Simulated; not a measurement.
A short bond in YSb

```
CELL_PARAMETERS angstrom
0.00000 3.09500 3.09500
3.09500 0.00000 3.09500
3.09500 3.09500 0.00000
ATOMIC_POSITIONS crystal
Y 0.50000 0.50000 0.50000
Sb 0.00000 0.00000 0.00000
```

The cell is entry 1537612 of the Crystallography Open Database, unrelaxed; the entry departs somewhat from later or room-temperature determinations.

Its shortest bond, of 3.095 Å between atom 1 (Y) and the nearest image of atom 2 (Sb), is scaled by moving both atoms along it, with the cell held. The force apart is half the difference of the two atoms' forces along the bond; it holds the pull and push of their other neighbours too.

Computed with an electronic-structure code; functional PBE, scalar-relativistic. Settings: a Γ-centred 8×8×8 k mesh, Fermi–Dirac smearing of 0.05 eV, no spin polarisation. Methods: LAPW: all electrons, basis error target 1 meV/atom; PAW: frozen-core files, cutoff 420 eV; norm-conserving: pseudopotentials, cutoff 1088 eV.

Energies are extrapolated to zero smearing and count from the unscaled cell; pressure is positive in compression; gaps take the mesh and a band path. No temperature or zero-point motion is included.

Spin–orbit coupling is left out, which matters for the heavy atoms.

```csv
bond (Å),force apart (eV/Å),P LAPW (GPa),ΔE LAPW (eV/atom),P PAW − LAPW (GPa),ΔE PAW − LAPW (meV/atom),force PAW − LAPW (eV/Å)
3.095,0.00,0.45,0.000,-0.01,0.0,0.000
2.167,17.18,29.0,2.384,0.08,2.9,0.049
1.981,?,48.2,4.531,0.39,13.4,0.223
1.795,51.99,77.2,?,1.31,58.1,0.828
```

**Question.** Fill in "ΔE LAPW (eV/atom)" for the row "1.795".

**Answer.** 8.252.

**Question.** Fill in "force apart (eV/Å)" for the row "1.981".

**Answer.** 30.15.

**Question.** At the last bond length, how far does norm-conserving lie from LAPW in pressure and in the largest force component?

**Answer.** norm-conserving: +0.30 GPa, 0.202 eV/Å, on a LAPW pressure of 77.2 GPa.

**Question.** How do the Löwdin populations by LAPW change from the unscaled cell to the last row, on the two atoms of the bond?

**Answer.** Y1 4s 1.97 → 1.87, Y1 5s 0.48 → 0.55, Y1 4p 5.99 → 5.89, Y1 4d 2.07 → 2.96, Sb2 4s 1.98 → 1.95, Sb2 5s 1.56 → 1.51, Sb2 5p 3.92 → 3.25, Sb2 4d 9.99 → 9.95 electrons an atom. These are projections on the shells that the free atoms fill; 0.04 e a cell lies outside them at the start and 0.11 e at the end.

Timing: 9 timed runs behind this (inputs of 2 atoms) needed 2.5 s to 5 min of wall time each (median 10 s), on one thread of Arm Neoverse V1. Launch command: `dft run input.yaml --threads 1 --pin off --max-ram 2048MiB --backend cpu --events-out ev --progress --plain --runs-dir out`. The hosts were shared with other jobs. The program was a development build.
